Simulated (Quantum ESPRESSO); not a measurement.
# Zr (Im-3m) in Quantum ESPRESSO: notebook, part 2 of 2

Quantum ESPRESSO 7.5. The steps go on from the part before.

## 3. Phonons, PBE+D2

The input, pw.in:

```
&CONTROL
  calculation = 'scf'
  prefix = 'pwscf'
  outdir = './tmp'
  pseudo_dir = './pseudo'
  tprnfor = .true.
  tstress = .true.
  disk_io = 'low'
/
&SYSTEM
  ibrav = 0
  nat = 1
  ntyp = 1
  ecutwfc = 45
  ecutrho = 360
  nbnd = 12
  occupations = 'smearing'
  smearing = 'mv'
  degauss = 0.01469973
  vdw_corr = 'grimme-d2'
/
&ELECTRONS
  conv_thr = 2d-10
  electron_maxstep = 120
  mixing_beta = 0.5
/
ATOMIC_SPECIES
Zr    91.2240 zr_pbe_v1.uspp.F.UPF
CELL_PARAMETERS angstrom
  -1.8100000000    1.8100000000    1.8100000000
   1.8100000000   -1.8100000000    1.8100000000
   1.8100000000    1.8100000000   -1.8100000000
ATOMIC_POSITIONS angstrom
Zr     0.0000000000    0.0000000000    0.0000000000
K_POINTS automatic
10 10 10 0 0 0
```

The input, relax.in:

```
&CONTROL
  calculation = 'vc-relax'
  prefix = 'pwscf'
  outdir = './tmp'
  pseudo_dir = './pseudo'
  tprnfor = .true.
  tstress = .true.
  disk_io = 'low'
  nstep = 40
  forc_conv_thr = 0.0001
  etot_conv_thr = 1d-06
/
&SYSTEM
  ibrav = 0
  nat = 1
  ntyp = 1
  ecutwfc = 45
  ecutrho = 360
  nbnd = 12
  occupations = 'smearing'
  smearing = 'mv'
  degauss = 0.01469973
  vdw_corr = 'grimme-d2'
/
&ELECTRONS
  conv_thr = 2d-10
  electron_maxstep = 120
  mixing_beta = 0.5
/
&IONS
  ion_dynamics = 'bfgs'
/
&CELL
  cell_dynamics = 'bfgs'
  press = 0
  press_conv_thr = 0.2
/
ATOMIC_SPECIES
Zr    91.2240 zr_pbe_v1.uspp.F.UPF
CELL_PARAMETERS angstrom
  -1.8100000000    1.8100000000    1.8100000000
   1.8100000000   -1.8100000000    1.8100000000
   1.8100000000    1.8100000000   -1.8100000000
ATOMIC_POSITIONS angstrom
Zr     0.0000000000    0.0000000000    0.0000000000
K_POINTS automatic
10 10 10 0 0 0
```

The input, scf2.in:

```
&CONTROL
  calculation = 'scf'
  prefix = 'pwscf'
  outdir = './tmp'
  pseudo_dir = './pseudo'
  tprnfor = .true.
  tstress = .true.
  disk_io = 'low'
/
&SYSTEM
  ibrav = 0
  nat = 1
  ntyp = 1
  ecutwfc = 45
  ecutrho = 360
  nbnd = 12
  occupations = 'smearing'
  smearing = 'mv'
  degauss = 0.01469973
  vdw_corr = 'grimme-d2'
/
&ELECTRONS
  conv_thr = 1d-13
  electron_maxstep = 120
  mixing_beta = 0.5
  startingpot = 'file'
  startingwfc = 'file'
/
ATOMIC_SPECIES
Zr    91.2240 zr_pbe_v1.uspp.F.UPF
CELL_PARAMETERS angstrom
  -1.7829945469    1.7829945469    1.7829945469
   1.7829945469   -1.7829945469    1.7829945469
   1.7829945469    1.7829945469   -1.7829945469
ATOMIC_POSITIONS angstrom
Zr     0.0000000000    0.0000000000    0.0000000000
K_POINTS automatic
10 10 10 0 0 0
```

The input, ph.in:

```
phonons of Zr
&INPUTPH
  prefix = 'pwscf'
  outdir = './tmp'
  tr2_ph = 1d-18
  fildyn = 'dyn'
  niter_ph = 90
  alpha_mix(1) = 0.4
/
0.4330127019 0.4330127019 0.4330127019
```

Potentials or basis: GBRV 1.5 PBE.

Started as:

```
$ OMP_NUM_THREADS=1 pw.x -in pw.in > pw.out
$ OMP_NUM_THREADS=1 pw.x -in relax.in > relax.out
$ OMP_NUM_THREADS=1 pw.x -in scf2.in > scf2.out
$ OMP_NUM_THREADS=1 ph.x -in ph.in > ph.out
```

pw.out:

```text
This program is part of the open-source Quantum ESPRESSO suite
     for quantum simulation of materials; please cite
[... 9 lines left out ...]
     --------------------
     sticks:   dense  smooth     PW     G-vecs:    dense   smooth      PW
     Sum         941     471    173                18533     6531    1505

     Using Slab Decomposition

     bravais-lattice index     =            0
     lattice parameter (alat)  =       5.9243  a.u.
     unit-cell volume          =     160.0635 (a.u.)^3
     number of atoms/cell      =            1
     number of atomic types    =            1
     number of electrons       =        12.00
     number of Kohn-Sham states=           12
     kinetic-energy cutoff     =      45.0000  Ry
     charge density cutoff     =     360.0000  Ry
     scf convergence threshold =      2.0E-10
     mixing beta               =       0.5000
     number of iterations used =            8  plain     mixing
     Exchange-correlation= SLA  PW   PBE  PBE
                           (   1   4   3   4   0   0   0)

     celldm(1)=   5.924314  celldm(2)=   0.000000  celldm(3)=   0.000000
     celldm(4)=   0.000000  celldm(5)=   0.000000  celldm(6)=   0.000000

     crystal axes: (cart. coord. in units of alat)
               a(1) = (  -0.577350   0.577350   0.577350 )
               a(2) = (   0.577350  -0.577350   0.577350 )
               a(3) = (   0.577350   0.577350  -0.577350 )

     reciprocal axes: (cart. coord. in units 2 pi/alat)
               b(1) = ( -0.000000  0.866025  0.866025 )
               b(2) = (  0.866025 -0.000000  0.866025 )
               b(3) = (  0.866025  0.866025  0.000000 )

     PseudoPot. # 1 for Zr read from file:
     zr_pbe_v1.uspp.F.UPF
     Pseudo is Ultrasoft + core correction, Zval = 12.0
     Generated by new atomic code, or converted to UPF format
     Using radial grid of  887 points,  6 beta functions with:
                l(1) =   0
                l(2) =   0
                l(3) =   1
                l(4) =   1
                l(5) =   2
                l(6) =   2
     Q(r) pseudized with  6 coefficients,  rinner =    1.200   1.200   1.200
                                                       1.200   1.200

     atomic species   valence    mass     pseudopotential
     Zr               12.00    91.22400     Zr( 1.00)

     48 Sym. Ops., with inversion, found

   Cartesian axes

     site n.     atom                  positions (alat units)
         1        Zr     tau(   1) = (   0.0000000   0.0000000   0.0000000  )

     -------------------------------------------------
     Parameters for Dispersion (Grimme-D2) Correction:
     -------------------------------------------------
       atom      VdW radius       C_6

        Zr         3.097        855.833

     number of k points=    47  Marzari-Vanderbilt smearing, width (Ry)=  0.0147
                       cart. coord. in units 2pi/alat
        k(    1) = (   0.0000000   0.0000000   0.0000000), wk =   0.0020000
        k(    2) = (   0.0866025   0.0866025   0.0000000), wk =   0.0240000
        k(    3) = (   0.1732051   0.1732051   0.0000000), wk =   0.0240000
        k(    4) = (   0.2598076   0.2598076   0.0000000), wk =   0.0240000
        k(    5) = (   0.3464102   0.3464102   0.0000000), wk =   0.0240000
        k(    6) = (  -0.4330127  -0.4330127   0.0000000), wk =   0.0120000
[... 39 lines left out ...]
        k(   46) = (  -0.8660254  -0.0866025  -0.0866025), wk =   0.0240000
        k(   47) = (  -0.8660254  -0.8660254  -0.8660254), wk =   0.0020000

     Dense  grid:    18533 G-vectors     FFT dimensions: (  36,  36,  36)

     Smooth grid:     6531 G-vectors     FFT dimensions: (  25,  25,  25)

     Initial potential from superposition of free atoms

     starting charge      11.9979, renormalised to      12.0000

     negative rho (up, down):  5.985E-02 0.000E+00
     Starting wfcs are   13 randomized atomic wfcs

     Self-consistent Calculation

     iteration #  1     ecut=    45.00 Ry     beta= 0.50
     Davidson diagonalization with overlap
     ethr =  1.00E-02,  avg # of iterations =  3.7

     Threshold (ethr) on eigenvalues was too large:
     Diagonalizing with lowered threshold

     Davidson diagonalization with overlap
     ethr =  1.02E-04,  avg # of iterations =  2.6

     negative rho (up, down):  5.996E-02 0.000E+00

     total energy              =     -99.19165272 Ry
     estimated scf accuracy    <       0.01310908 Ry

     iteration #  2     ecut=    45.00 Ry     beta= 0.50
     Davidson diagonalization with overlap
     ethr =  1.09E-04,  avg # of iterations =  1.9
[... 51 lines left out ...]
     iteration #  8     ecut=    45.00 Ry     beta= 0.50
     Davidson diagonalization with overlap
     ethr =  1.72E-12,  avg # of iterations =  2.0

     negative rho (up, down):  6.045E-02 0.000E+00

     End of self-consistent calculation

          k = 0.0000 0.0000 0.0000 (   791 PWs)   bands (ev):

   -34.9550 -12.4997 -12.4997 -12.4997   8.2426  14.6906  14.6906  14.6906
    17.1098  17.1098  25.8848  25.8848

          k = 0.0866 0.0866 0.0000 (   817 PWs)   bands (ev):

   -34.9419 -12.5920 -12.5281 -12.5003   8.5711  14.4771  14.6053  15.0101
    16.8164  17.1107  26.1478  26.4765
[... 218 lines left out ...]
   -34.7248 -13.1535 -13.0948 -13.0695  11.3158  11.3595  17.6145  17.6832
    19.1479  20.7816  21.7317  22.2925

          k =-0.8660-0.8660-0.8660 (   856 PWs)   bands (ev):

   -34.7151 -13.1259 -13.1259 -13.1259  11.1222  11.1222  19.0901  19.0901
    19.0901  20.8316  20.8316  20.8316

     the Fermi energy is    13.5953 ev

!    total energy              =     -99.19346446 Ry
     estimated scf accuracy    <          1.8E-11 Ry
     smearing contrib. (-TS)   =       0.00018812 Ry
     internal energy E=F+TS    =     -99.19365258 Ry

     The total energy is F=E-TS. E is the sum of the following terms:
     one-electron contribution =     -18.59440346 Ry
     hartree contribution      =      13.81499240 Ry
     xc contribution           =     -17.76082849 Ry
     ewald contribution        =     -76.60638524 Ry
     Dispersion Correction     =      -0.04702779 Ry

     convergence has been achieved in   8 iterations

     negative rho (up, down):  6.045E-02 0.000E+00

     Forces acting on atoms (cartesian axes, Ry/au):

     atom    1 type  1   force =     0.00000000    0.00000000    0.00000000

     Total force =     0.000000     Total SCF correction =     0.000000

     Computing stress (Cartesian axis) and pressure

     negative rho (up, down):  6.045E-02 0.000E+00
          total   stress  (Ry/bohr**3)                   (kbar)     P=      -37.87
  -0.00025741   0.00000000   0.00000000          -37.87        0.00        0.00
   0.00000000  -0.00025741   0.00000000            0.00      -37.87        0.00
   0.00000000   0.00000000  -0.00025741            0.00        0.00      -37.87

=------------------------------------------------------------------------------=
   JOB DONE.
=------------------------------------------------------------------------------=
```

relax.out:

```text
This program is part of the open-source Quantum ESPRESSO suite
     for quantum simulation of materials; please cite
[... 9 lines left out ...]
     --------------------
     sticks:   dense  smooth     PW     G-vecs:    dense   smooth      PW
     Sum         941     471    173                18533     6531    1505
[... 2013 lines left out ...]
  -0.00000030  -0.00000000  -0.00000000           -0.04       -0.00       -0.00
  -0.00000000  -0.00000030  -0.00000000           -0.00       -0.04       -0.00
  -0.00000000  -0.00000000  -0.00000030           -0.00       -0.00       -0.04

=------------------------------------------------------------------------------=
   JOB DONE.
=------------------------------------------------------------------------------=
```

Wall time 93 s (1 thread of Arm Neoverse V2, shared host); peak memory 0.1 GiB.

Results:

```yaml
Free_energy: -1349.6085 eV
Relaxed_volume: 22.67 Å³/atom
Relaxed_cell: a = 3.088 Å, b = 3.088 Å, c = 3.088 Å, α = 109.47°, β = 109.47°, γ = 109.47°
Space_group_after_relaxing_to_0.05_Å: Im-3m (No. 229)
Pressure_after_relaxing: 0.0 GPa
Band_gap_on_the_k_mesh: none (metal or under the smearing width)
Highest_phonon_frequency_at_the_q_point_run: 128 cm⁻¹
```

The path:
| step | energy change (eV) | largest force (eV/Å) | pressure (GPa) | volume (Å³) |
| --- | --- | --- | --- | --- |
| 1 | 0.0000 | 0.0000 | -3.79 | 23.72 |
| 2 | -0.0086 | 0.0000 | -2.22 | 23.26 |
| 3 | -0.0127 | 0.0000 | 0.09 | 22.65 |
| 4 | -0.0127 | 0.0000 | 0.00 | 22.67 |

Final structure:
```yaml
crystal:
  lattice:
    - [-1.78299, 1.78299, 1.78299]
    - [1.78299, -1.78299, 1.78299]
    - [1.78299, 1.78299, -1.78299]
  atoms:
    - { symbol: Zr, position: [0.00000, 0.00000, 0.00000] }
```

Levels at points of the mesh, in eV from the Fermi level:
| k point | band 3 | band 4 | band 5 | band 6 | band 7 | band 8 | band 9 | band 10 |
| --- | --- | --- | --- | --- | --- | --- | --- | --- |
| (0.00, 0.00, 0.00) | -25.94 | -25.94 | -5.43 | 1.11 | 1.11 | 1.11 | 3.66 | 3.66 |
| (0.00, 0.00, -0.50) | -26.27 | -25.95 | -2.87 | -0.73 | 1.67 | 3.66 | 4.35 | 6.48 |
| (-0.50, -0.50, -0.50) | -26.66 | -26.66 | -2.67 | -2.67 | 5.78 | 5.78 | 5.78 | 7.57 |

Phonon frequencies in cm⁻¹ (negative: imaginary):
```tsv
q point	frequencies
(0.250, 0.250, 0.250)	128 128 128
```

Phonon modes at q = (0.250, 0.250, 0.250) in reciprocal lattice units:
| mode | symmetry | cm⁻¹ |
| --- | --- | --- |
| 1 | T_2 | 128 |
| 2 | T_2 | 128 |
| 3 | T_2 | 128 |

Caveat: the q point doesn't lie on the k mesh, which can shift a metal's frequencies strongly unless the mesh is converged; pairwise dispersion overbinds metals, which lowers pressure and volume.
